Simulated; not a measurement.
One atom moved along a line in NaCNO

Theory: DFT PBE+D3(BJ), scalar-relativistic, plane waves, PAW. Cutoff 420 eV, Γ-centred 8×8×6 k-points, Gaussian smearing of 0.05 eV. No spin polarisation. Energies are free energies at this smearing, counted from the undisturbed cell; pressure is positive in compression.

The undisturbed cell (relaxed at this level; it needn't be the usual structure):

```xyz
4
Lattice="3.1030 -1.7896 -0.3692 3.1030 1.7896 -0.3692 -3.2623 0.0000 5.4541" Properties=species:S:1:pos:R:3 pbc="T T T"
Na    4.5825    0.0000    1.8865
C     2.9555    0.0000    4.6755
N     0.3034    0.0000    1.1139
O     2.6599    0.0000    3.4864
```

Atom 4 (O) is moved by x along the Cartesian unit vector (0.000, 1.000, 0.000); the cell and all other atoms stay fixed.

```csv
x (Å),ΔE (meV/cell),force along x on the moved atoms (eV/Å),gap on the mesh (eV)
-0.6000,1032.4,4.15,3.51
-0.2000,79.4,0.86,4.40
0.0000,0.0,0.00,4.54
0.1000,18.5,-0.38,4.50
0.3000,196.3,-1.51,4.25
0.4000,386.3,-2.32,4.05
0.5000,663.0,-3.23,3.80
```

By symmetry 0.6000 repeats -0.6000, -0.4000 repeats 0.4000, 0.2000 repeats -0.2000 in energy, with the opposite slope along the path.

Cost: 7 runs of about 2 core-minutes in all, on Arm Neoverse V2 (shared hosts).